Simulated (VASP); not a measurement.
NiI2:

```
I Ni
1.0
     1.94600    1.12352    6.54467
    -1.94600    1.12352    6.54467
     0.00000   -2.24705    6.54467
I Ni
2 1
Direct
  0.75000 0.75000 0.75000
  0.25000 0.25000 0.25000
  0.00000 0.00000 0.00000
```

* Program: VASP 6.6.1
* Task: single point
* Functional: PBEsol
* Potentials or basis: VASP PAW PBE potentials, release 64 (I, Ni)
* Cutoff: 520 eV
* k mesh: 8 × 8 × 8
* Occupations: fermi-dirac, width 0.05 eV
* Spin: collinear spin, ferromagnetic start
* Starting moments: [0.0, 0.0, 1.0] μB

On this cell: pressure -3.4 GPa; largest force 1.015 eV/Å; net moment 1.90 μB per cell; site moments I +0.23; Ni +1.21 μB; band gap on the k mesh none (metal or under the smearing width).

The same run follows on a disturbed copy (atoms moved at random, drawn with an rms of 0.05 Å):

```
CELL_PARAMETERS angstrom
1.94600 1.12352 6.54467
-1.94600 1.12352 6.54467
0.00000 -2.24705 6.54467
ATOMIC_POSITIONS crystal
I 0.75452 0.75215 0.73586
I 0.24329 0.25669 0.24939
Ni 0.99030 0.01025 0.99722
```

Task: What changes?

Result: The energy (extrapolated to zero smearing) moves by -13.5 meV/atom; pressure -3.1 GPa; largest force 0.915 eV/Å; net moment 1.90 μB per cell; site moments I +0.23; Ni +1.20 μB; band gap on the k mesh none (metal or under the smearing width).

Forces on the atoms (eV/Å):
```
I   -0.059 -0.047 -0.869
I   -0.015  0.009  0.915
Ni   0.074  0.038 -0.046
```

Stress tensor (GPa, compression positive):
```
-2.43  0.01 -0.11
 0.01 -2.45 -0.13
-0.11 -0.13 -4.40
```

Caveats: the PAW data sets were made with another functional, which shifts forces and pressure a little; semilocal functionals often make such compounds metallic where correlation or magnetic order opens a gap, which also shifts bond lengths.

Timing: of two timed runs behind this (PBEsol single point; inputs of 3 atoms), the shorter took 14 min of wall time and the longer 50 min, on one MPI rank of Intel Xeon Platinum 8488C (Sapphire Rapids). Launch command: `mpirun -np 1 vasp_std > vasp.out`. The hosts were shared, so the times are rough.
